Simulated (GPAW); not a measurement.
SiC (Moissanite 3C), 2 atoms in the cell. The structure is cubic, space group F-43m (No. 216). The conventional cell has a = 4.358 Å, b = 4.358 Å, c = 4.358 Å, α = 90.00°, β = 90.00°, γ = 90.00°. Around Si (site symmetry -43m) lie 4 C at 1.89 Å. C (site symmetry -43m) is surrounded by 4 Si at 1.89 Å. 

```yaml
Program: GPAW 26.7.0
Task: G0W0 quasiparticle levels
Functional: LDA
Potentials_or_basis: the program's PAW data sets (release 1.2.1) made for this functional
Cutoff: 650 eV
Basis: pw
k_mesh: 6 × 6 × 6
Occupations: fermi-dirac, width 0.001 eV
Spin: no spin polarisation
Response_ecut: 250 eV
Frequency: ppa
Extrapolate: yes
Vertex: none
Qp_bands: 3
Integrate_gamma: WS
All_k: no
Domega0: 0.05 eV
Maxiter: 150
Response_bands: 185
```

Potentials or basis: the program's PAW data sets (release 1.2.1) made for this functional, pw.

Launch:

```console
$ OMP_NUM_THREADS=1 python run.py
```

Hardware: 1 thread of Arm Neoverse V1, on a shared host.

Problem. How long does it take, and how much memory?

Solution. Wall time 20 min on 1 thread of Arm Neoverse V1, with other jobs on the host, peak memory 0.4 GiB. Counts: scf iterations 10, plane waves 791, bands 11, k points 16.
